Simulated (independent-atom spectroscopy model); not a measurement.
Photoelectron survey of LiAsSe₂

Material: LiAsSe₂, density 4.579 g/cm³ (from a cell in the Crystallography Open Database). Simulated without chemical shifts from Dirac-Slater cross sections, dipole angular factors and TPP-2M paths; analyser transmission is flat. The TPP-2M gap parameter is set to 0, which shortens the paths if the solid is an insulator. Listed are full shells bound by more than 14 eV, with kinetic energy above 150 eV and area above 1 % of the strongest (a doublet is listed only if both partners pass the cuts on binding and kinetic energy, and then whole if its stronger partner passes 1 %); Auger lines and the 2s levels of N, O and F are left out, and shallow levels are bands in real solids.

Input settings:

```yaml
task: "xps"
elements: ["Li", "As", "Se"]
counts: [1, 1, 2]
density: 4.579   # g/cm^3
photon_energy: 1486.7   # eV
source_analyser_angle: 60   # deg
valence_electrons: 18
tpp_gap_parameter: 0.0   # eV
```

Conditions: photon energy 1486.7 eV, 60° between source and analyser.

Peaks as binding energy (eV) (assignment, relative intensity): 41.7 (As 3d, 31.3), 54.6 (Se 3d5/2, 46.4), 54.7 (Li 1s, 1.0), 55.5 (Se 3d3/2, 31.9), 141.2 (As 3p3/2, 45.4), 146.2 (As 3p1/2, 23.5), 160.7 (Se 3p3/2, 100.0), 166.5 (Se 3p1/2, 51.7), 204.7 (As 3s, 22.3), 229.6 (Se 3s, 47.2).

**Question.** How do the shares of the listed intensity compare with the atomic fractions?

**Answer.** Se: 69.2 % of the intensity, 50.0 % of the atoms; As: 30.5 % of the intensity, 25.0 % of the atoms; Li: 0.3 % of the intensity, 25.0 % of the atoms. Subshell cross sections and mean free paths differ from peak to peak.
